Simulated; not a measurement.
**TiAu: straining the crystal, a stretch of c alone**

An exercise on one series of results from a longer session: the logs are not shown, and one member is left open.

Method: DFT r2SCAN, scalar-relativistic, plane waves, PAW.

2 further runs of the same task are left out: 2 set aside as unsound or not needed.

## The structure to begin with

Symmetry: Pm-3m, No. 221, cubic system. The conventional cell has a = 3.242 Å, b = 3.242 Å, c = 3.242 Å, α = 90.00°, β = 90.00°, γ = 90.00°. Ti (site symmetry m-3m) is surrounded by 8 Au at 2.81 Å. Au (site symmetry m-3m) has 8 Ti at 2.81 Å as nearest neighbours.

Coordinates:

```cif
data_structure
_symmetry_space_group_name_H-M 'Pm-3m'
_symmetry_Int_Tables_number 221
_cell_length_a 3.2419
_cell_length_b 3.2419
_cell_length_c 3.2419
_cell_angle_alpha 90.000
_cell_angle_beta 90.000
_cell_angle_gamma 90.000
_cell_volume 34.07
loop_
_atom_site_label
_atom_site_type_symbol
_atom_site_symmetry_multiplicity
_atom_site_Wyckoff_symbol
_atom_site_fract_x
_atom_site_fract_y
_atom_site_fract_z
_atom_site_occupancy
Ti1 Ti 1 b 0.50000 0.50000 0.50000 1
Au1 Au 1 a 0.00000 0.00000 0.00000 1
```

This cell was relaxed beforehand with the same method: volume 17.04 Å³/atom, gap on the mesh none (metal).

The unstrained cell comes from an earlier run at this level (2 atoms, E(σ→0) -15668.5168 eV, gap none (metal)).

Set-up of the first run:

File input.yaml:

```yaml
crystal:
  lattice:
    - [3.2418884356, 0.0, 0.0]
    - [0.0, 3.2418884356, 0.0]
    - [0.0, 0.0, 3.1770506669]
  atoms:
    - { symbol: Ti, position: [0.5, 0.5, 0.5] }
    - { symbol: Au, position: [0.0, 0.0, 0.0] }
basis:
  ecutwfc: 500
kpoints:
  mp_grid: { grid: [16, 16, 16] }
hamiltonian:
  xc: r2scan
scf:
  occupations: { method: gaussian, width: 0.1 }
output:
  forces: true
  stress: true
  eigenvalues: true
```

Launch:

```sh
$ dft run input.yaml --threads 1 --pin off --max-ram 2560MiB --backend cpu --events-out ev --progress --plain --runs-dir out
```

Among the steps run: Strain -2.0 %; Strain +2.0 %; Strain -4.0 %; Strain +4.0 %; The cell strained by -6.0 %; At +6.0 %.

One of the session's tables, all rows but one given; the rest of the session is left out.

Lengths are those of the vectors of the cell that was run; stresses in GPa:

```
strain (%)  ΔE (meV/atom)  c (Å)
      -6.0           29.5  3.047
      -4.0           12.2  3.112
      -2.0            2.7  3.177
      +0.0            0.0  3.242
      +2.0            3.0  3.307
      +4.0              ?      ?
      +6.0           24.7  3.436
```

Estimate the missing values for strain (%) = +4.0.

Worked estimate for «ΔE (meV/atom)». A straight line through the neighbours (2.0, 3.0) and (6.0, 24.7) gives 3.0 + (24.7 − 3.0) × (4.0 − 2.0) / (6.0 − 2.0) = 13.8; a parabola fitted to 3 rows on both sides gives 11.2.

The run gave: ΔE (meV/atom): 11.2; c (Å): 3.372. In «ΔE (meV/atom)» the line misses by +2.6 and the parabola by 0.0.

ΔE is over the unstrained cell. Stress in GPa, positive in compression, on the Cartesian axes of the input. 

Wall time of the runs with 2 atoms in the input: r2SCAN single point (7 runs), 13 to 36 s each; r2SCAN cell relaxation, 49 s. They ran on one thread of Arm Neoverse V1 or Arm Neoverse V2. Each time covers all that its run computed. The hosts were shared, so the times are rough. The program was a development build.
